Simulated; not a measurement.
## TaAgO3: reading a single point

```yaml
crystal:
  lattice:
    - [5.60904, 0.00000, 0.00000]
    - [-2.80452, 4.85757, 0.00000]
    - [0.00000, -3.23838, 4.63891]
  atoms:
    - { symbol: Ta, position: [0.00000, 0.00000, 0.00000] }
    - { symbol: Ta, position: [0.50000, 0.00000, 0.50000] }
    - { symbol: O, position: [0.81080, 0.51170, 0.75300] }
    - { symbol: O, position: [0.24130, 0.05210, 0.75300] }
    - { symbol: O, position: [0.70090, 0.94220, 0.75300] }
    - { symbol: O, position: [0.74130, 0.94220, 0.25300] }
    - { symbol: O, position: [0.20090, 0.51170, 0.25300] }
    - { symbol: O, position: [0.31080, 0.05210, 0.25300] }
    - { symbol: Ag, position: [0.24920, 0.49840, 0.74760] }
    - { symbol: Ag, position: [0.74920, 0.49840, 0.24760] }
```

Method: PBE, no spin polarisation; PAW, plane waves to 420 eV, 7×7×7 Γ-centred mesh, gaussian occupations (width 0.011 eV), atoms fixed.

Q: Give the Bader charges.

A: Bader charges in e: Ta +2.94, Ag +0.68, O -1.21. In the mean Ta gives up most and O takes most.

Q: Which orbitals make up the band edges?

A: Within 0.7 eV of the edges, the states project mainly on Ag d (52 %) and O p (45 %) below the gap and on Ta d (81 %) above it.

Q: Is the cell too large or too small?

A: The pressure is -2.2 GPa (compression positive), so with the atoms held at these fractions the cell would first shrink.

Q: Is it stable against the elements?

A: -1.97 eV an atom against the elements' usual phases (free molecules for gases, crystals otherwise, with no correction for O₂ or N₂), so it is bound against them; other compounds may still compete. Relaxing would lower it.

Q: What do density and ELF say about some of the short contacts?

A: Ta–O at 1.97 Å: least valence density 0.90 e/Å³ and ELF 0.26 there. Ag–O at 2.50 Å: least valence density 0.24 e/Å³ and ELF 0.09 there. Both are smooth PAW fields, read partly inside the augmentation spheres.

Q: Where is the largest force?

A: The largest is on O5 (and as large on other atoms): 0.60 eV/Å, components (-0.52, 0.29, 0.00). It makes 143° with the line to a nearest neighbour, Ta1 at 1.97 Å, pointing away from it.

Q: What is the band gap?

A: The gap on the k mesh is 2.05 eV; the mesh may miss the band edges, so the true gap of this level can be smaller.

Origin: a database entry at a rescaled volume. Caveats: an odd or shifted mesh can miss the band edges, so this level's true gap may be smaller.

The run behind this (10 atoms in its input) took 96 s (wall time) on one thread (processor not recorded). The program was a development build.
